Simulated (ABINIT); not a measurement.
# GeI2 (P-3m1) in ABINIT: equation of state

Aim: energy against volume of GeI2 in PBE, for its equilibrium volume and stiffness.

All numbers are computed with ABINIT 10.8.3 (patched build); they aren't measurements. Logs are shortened: lines on timing, memory, paths and dates and some standing lists are left out, and cuts for length are marked. The log counts tension as positive stress, the text compression.

### 1 The structure

Symmetry: P-3m1, No. 164, trigonal system. The conventional cell has a = 4.130 Å, b = 4.130 Å, c = 6.790 Å, α = 90.00°, β = 90.00°, γ = 120.00°. I (site symmetry 3m) is surrounded by 3 Ge at 2.93 Å. Around Ge (site symmetry -3m) lie 6 I at 2.93 Å.

### 2 Equation of state, PBE

File run.abi:

```
ndtset 7
getwfk -1
scalecart1 3*0.9795861087
scalecart2 3*0.9864848297
scalecart3 3*0.9932883884
scalecart4 3*1.0000000000
scalecart5 3*1.0066227096
scalecart6 3*1.0131594038
scalecart7 3*1.0196128224

pp_dirpath "./"
pseudos "I.GGA_PBE-JTH.xml, Ge.GGA_PBE-JTH.xml"

acell 3*1.0 Angstrom
rprim
     4.1300000000     0.0000000000     0.0000000000
    -2.0650000000     3.5766849176     0.0000000000
     0.0000000000     0.0000000000     6.7900000000
ntypat 2
znucl 53 32
natom 3
typat 1 1 2
xred
     0.6666666667     0.3333333333     0.7500000000
     0.3333333333     0.6666666667     0.2500000000
     0.0000000000     0.0000000000     0.0000000000

ecut 22.0
pawecutdg 44.0

kptopt 1
ngkpt 8 8 4
nshiftk 1
shiftk 0.0 0.0 0.0

ixc 11

nband 18
occopt 3
tsmear 0.05 eV

nstep 100
tolvrs 1.0e-9

iomode 3
prtwf 1
prtden 0
prteig 0
prtebands 0
enunit 2
```

Potentials or basis: JTH PAW PBE v2.0.

Started as:

```
abinit run.abi > log 2>&1
```

run.abo:

```text
.Version 10.8.3 of ABINIT
 DATASET    1 : space group P-3 m 1 (#164); Bravais hP (primitive hexag.)
================================================================================
 Values of the parameters that define the memory need for DATASET  1.
     intxc =       0    ionmov =       0      iscf =      17    lmnmax =      18
     lnmax =       6     mgfft =      54  mpssoang =       3    mqgrid =    3754
     natom =       3  nloc_mem =       2    nspden =       1   nspinor =       1
    nsppol =       1      nsym =      12    n1xccc =       1    ntypat =       2
    occopt =       3   xclevel =       2
       mpw =        3160          nfft =       69984          nkpt =          35
 PAW method is used; the additional fine FFT grid is defined by:
   mgfftf=        80    nfftf =    184320
================================================================================
================================================================================
[... 71 lines left out ...]
 DATASET    7 : space group P-3 m 1 (#164); Bravais hP (primitive hexag.)
================================================================================
 Values of the parameters that define the memory need for DATASET  7.
     intxc =       0    ionmov =       0      iscf =      17    lmnmax =      18
     lnmax =       6     mgfft =      60  mpssoang =       3    mqgrid =    3907
     natom =       3  nloc_mem =       2    nspden =       1   nspinor =       1
    nsppol =       1      nsym =      12    n1xccc =       1    ntypat =       2
    occopt =       3   xclevel =       2
       mpw =        3568          nfft =       77760          nkpt =          35
 PAW method is used; the additional fine FFT grid is defined by:
   mgfftf=        80    nfftf =    184320
================================================================================
================================================================================

--------------------------------------------------------------------------------
------------- Echo of variables that govern the present computation ------------
--------------------------------------------------------------------------------
 -outvars: echo values of preprocessed input variables --------
            acell      1.8897261259E+00  1.8897261259E+00  1.8897261259E+00 Bohr
              amu      1.26904470E+02  7.26100000E+01
             ecut      2.20000000E+01 Hartree
           enunit           2
           getwfk          -1
              ixc          11
           jdtset        1    2    3    4    5    6    7
         kptrlatt        8    0    0      0    8    0      0    0    4
          kptrlen1     5.02772194E+01
          kptrlen2     5.06312960E+01
          kptrlen3     5.09804884E+01
          kptrlen4     5.13249616E+01
          kptrlen5     5.16648719E+01
          kptrlen6     5.20003675E+01
          kptrlen7     5.23315889E+01
            natom           3
            nband          18
           ndtset           7
            ngfft1         36      36      54
[... 81 lines left out ...]
                       0.0000000000E+00  0.0000000000E+00  0.0000000000E+00
            xcart7     3.9788192619E+00  2.2971723719E+00  9.8121729255E+00
                      -7.3936483831E-16  4.5943447438E+00  3.2707243085E+00
                       0.0000000000E+00  0.0000000000E+00  0.0000000000E+00
             xred      6.6666666667E-01  3.3333333333E-01  7.5000000000E-01
                       3.3333333333E-01  6.6666666667E-01  2.5000000000E-01
                       0.0000000000E+00  0.0000000000E+00  0.0000000000E+00
            znucl       53.00000   32.00000

================================================================================

 chkinp: Checking input parameters for consistency, jdtset=   1.

 chkinp: Checking input parameters for consistency, jdtset=   2.
[... 52 lines left out ...]
- pspini: atom type   2  psp file is ./Ge.GGA_PBE-JTH.xml
 Pseudopotential format is: paw10
 basis_size (lnmax)=  6 (lmn_size= 18), orbitals=   0   0   1   1   2   2
 Spheres core radius: rc_sph= 2.30476891
 Shapefunction is SIN type: shapef(r)=[sin(pi*r/rshp)/(pi*r/rshp)]**2
 Radius for shape functions =  1.99988291
 Compensation charge density is not taken into account in XC energy/potential

   5.22285839E+03                                ecore*ucvol(ha*bohr**3)
--------------------------------------------------------------------------------

[... 1488 lines left out ...]
-Cartesian components of stress tensor (GPa)         [Pressure=  1.7332E+00 GPa]
- sigma(1 1)= -1.73131309E+00  sigma(3 2)=  0.00000000E+00
- sigma(2 2)= -1.73131308E+00  sigma(3 1)=  0.00000000E+00
- sigma(3 3)= -1.73687682E+00  sigma(2 1)=  0.00000000E+00

== END DATASET(S) ==============================================================
================================================================================

 -outvars: echo values of variables after computation  --------
            acell      1.8897261259E+00  1.8897261259E+00  1.8897261259E+00 Bohr
           etotal1    -1.1893370715E+02
           etotal2    -1.1893678056E+02
           etotal3    -1.1893935909E+02
           etotal4    -1.1894148722E+02
           etotal5    -1.1894320865E+02
           etotal6    -1.1894456335E+02
           etotal7    -1.1894558319E+02
            fcart1     1.1739952613E-29 -6.7780648017E-30 -1.7217423113E-02
                      -5.8699763067E-30 -1.6945162004E-29  1.7217423113E-02
                      -5.8699763067E-30  2.3723226806E-29 -0.0000000000E+00
            fcart2    -2.3315704714E-29 -5.3845313572E-29 -1.4464409368E-02
                       1.1657852357E-29  4.7114649375E-29  1.4464409368E-02
                       1.1657852357E-29  6.7306641965E-30 -0.0000000000E+00
            fcart3    -5.2101006959E-29  3.0080530393E-29 -1.1892908849E-02
                       3.4734004639E-29 -4.0107373857E-29  1.1892908849E-02
                       1.7367002320E-29  1.0026843464E-29 -0.0000000000E+00
            fcart4     1.1500294497E-29 -6.6396981236E-30 -9.4862734561E-03
[... 52 lines left out ...]
           xangst3     2.0511405220E+00  1.1842265325E+00  5.0583211179E+00
                      -9.0466539549E-17  2.3684530651E+00  1.6861070393E+00
                       0.0000000000E+00  0.0000000000E+00  0.0000000000E+00
           xangst4     2.0650000000E+00  1.1922283059E+00  5.0925000000E+00
                      -3.8975620393E-16  2.3844566117E+00  1.6975000000E+00
                       0.0000000000E+00  0.0000000000E+00  0.0000000000E+00
           xangst5     2.0786758953E+00  1.2001240877E+00  5.1262261486E+00
                      -5.4693023993E-16  2.4002481754E+00  1.7087420495E+00
                       0.0000000000E+00  0.0000000000E+00  0.0000000000E+00
           xangst6     2.0921741688E+00  1.2079173196E+00  5.1595142639E+00
                      -4.5398265386E-18  2.4158346391E+00  1.7198380880E+00
                       0.0000000000E+00  0.0000000000E+00  0.0000000000E+00
           xangst7     2.1055004783E+00  1.2156112679E+00  5.1923782981E+00
                      -3.9125502271E-16  2.4312225358E+00  1.7307927660E+00
                       0.0000000000E+00  0.0000000000E+00  0.0000000000E+00
             xred      6.6666666667E-01  3.3333333333E-01  7.5000000000E-01
                       3.3333333333E-01  6.6666666667E-01  2.5000000000E-01
                       0.0000000000E+00  0.0000000000E+00  0.0000000000E+00
 Calculation completed.
```

Run time: 6.7 min. Hardware: 1 thread of Arm Neoverse V2, shared host; peak memory 0.23 GiB.

Results:

| Property | Result |
| --- | --- |
| Equilibrium volume | 37.67 Å³/atom (rough: see the caveat) |
| Bulk modulus at fixed shape and positions | 27 GPa (rough) |

Energy against volume, from the lowest point:
```
volume (Å³/atom)  energy (meV/atom)
          31.427             107.72
          32.096              79.84
          32.765              56.46
          33.433              37.15
          34.102              21.54
          34.771               9.25
          35.439               0.00
```

Caveat: pressures at fixed basis lie under the slope of the energies; the minimum lies near or beyond the end of the volumes run; the cell was scaled at fixed shape and fractional positions, which overstates the stiffness of a crystal with free parameters, most of all of layers and chains; this functional lacks dispersion, which binds the layers, so the pressure and a relaxed spacing across them are unreliable. Spin-orbit coupling is left out, which matters for the levels of I.
